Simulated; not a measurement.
# ZnSe: a line through an energy map

An exercise on one series of results from a longer session: the logs are not shown, and one member is left open.

Computed with an electronic-structure code (DFT LDA, scalar-relativistic, plane waves, PAW, unless a step's input says otherwise).

8 further runs of the same task are left out: 8 set aside as unsound or not needed.

### The structure to begin with

The structure is cubic, space group F-43m (No. 216). Conventional cell: a = 5.567 Å, b = 5.567 Å, c = 5.567 Å, α = 90.00°, β = 90.00°, γ = 90.00°. Zn (site symmetry -43m) is surrounded by 4 Se at 2.41 Å. Around Se (site symmetry -43m) lie 4 Zn at 2.41 Å.

As a file:

```cif
data_structure
_symmetry_space_group_name_H-M 'P 1'
_symmetry_Int_Tables_number 1
_cell_length_a 3.9366
_cell_length_b 3.9366
_cell_length_c 3.9366
_cell_angle_alpha 60.000
_cell_angle_beta 60.000
_cell_angle_gamma 60.000
_cell_volume 43.14
loop_
_atom_site_label
_atom_site_type_symbol
_atom_site_fract_x
_atom_site_fract_y
_atom_site_fract_z
_atom_site_occupancy
Zn1 Zn 0.00000 0.00000 0.00000 1
Se1 Se 0.75000 0.75000 0.75000 1
```

It is the result of an earlier relaxation at this level (volume 21.57 Å³/atom; gap on the mesh: 1.25 eV).

### The scan

The energy is mapped over two homogeneous strains; x, y and z are the crystal's own axes (z along the conventional c), which in the input's Cartesian frame point along (1.00, 0.00, 0.00), (0.00, 0.00, -1.00), (0.00, 1.00, 0.00).

- strain +e along x and -e along y: 9 values from −4 to 4 %
- strain +e along z and -e/2 along x and y: 9 values from −11.00 to 11.00 %

Nothing else is relaxed (symmetry fixes all fractional coordinates). Energies count from the relaxed crystal. Points are written as (first, second).

Set-up of the first run:

The input, input.yaml:

```yaml
crystal:
  lattice:
    - [0.0, 2.4774125984, 2.9367081925]
    - [2.9367081925, 0.0, 2.9367081925]
    - [2.9367081925, 2.4774125984, 0.0]
  atoms:
    - { symbol: Zn, position: [0.0, 0.0, 0.0] }
    - { symbol: Se, position: [0.75, 0.75, 0.75] }
basis:
  ecutwfc: 520.0
kpoints:
  mp_grid: { grid: [8, 8, 8] }
hamiltonian:
  xc: lda
  pseudopotentials: { kind: paw, paw: { folder: soft_1 } }
scf:
  occupations: { method: gaussian, width: 0.05 }
output:
  forces: true
  stress: true
  eigenvalues: true
```

The run is started by

```sh
$ dft run input.yaml --threads 1 --pin off --max-ram 2048MiB --backend cpu --events-out ev --progress --plain --runs-dir out
```

Among the steps run: Grid point (0 %, −11.00 %); The run at (0 %, −8.25 %); Point (0 %, −5.50 %); The run at (0 %, −2.75 %); Point (0 %, 2.75 %); The run at (0 %, 8.25 %); Point (0 %, 11.00 %).

One of the session's tables, all rows but one given; the rest of the session is left out.

It belongs to the step «The line in numbers». 

```
strain +e along z and -e/2 along x and y (%)  energy (meV/atom)  slope (meV/atom per %)  pressure (GPa)  band gap on the k-mesh (eV)
                                      −11.00               39.7                    −6.5          −0.057                         0.90
                                       −8.25                  ?                       ?               ?                            ?
                                       −5.50               10.9                    −3.8          −0.006                         1.06
                                       −2.75                2.8                    −2.0           0.000                         1.15
                                        0.00                0.0                     0.0           0.000                         1.25
                                        2.75                3.1                     2.3           0.003                         1.19
                                        5.50               12.7                     4.8           0.016                         1.11
                                        8.25               29.7                     7.6           0.049                         1.01
                                       11.00               54.6                    10.6           0.114                         0.88
```

Q: Estimate the row for strain +e along z and -e/2 along x and y (%) = −8.25 from the others.

Worked estimate for «energy (meV/atom)». A straight line through the neighbours (−11.00, 39.7) and (−5.50, 10.9) gives 39.7 + (10.9 − 39.7) × (−8.25 − −11.00) / (−5.50 − −11.00) = 25.3; a parabola fitted to 3 rows on both sides gives 23.2.

The run gave: energy (meV/atom): 23.4; slope (meV/atom per %): −5.3; pressure (GPa): −0.023; band gap on the k-mesh (eV): 0.98. In «energy (meV/atom)» the line misses by +1.9 and the parabola by -0.2.

Energies count from the relaxed crystal. Rows without a step come from runs not printed here or follow by symmetry.

In words: Along the line the energy is lowest at 0.00 %, 0.0 meV/atom from the zero. Divided by the reference volume, that is a stiffness of about 58 GPa for this pattern of strain.

Caveats from the session: Warnings in the runs' records: pseudo functional mismatch.

Run times: 9 timed runs behind this (inputs of 2 atoms) needed 3.1 s to 4.7 min of wall time each (median 4 s), on one thread of Intel Xeon 6975P-C (Granite Rapids). Of these: LDA single point (7 runs), 3.1 to 4.3 s each; LDA cell relaxation, 19 s. This isn't a like-for-like benchmark. The hosts were shared, and the program was a development build.
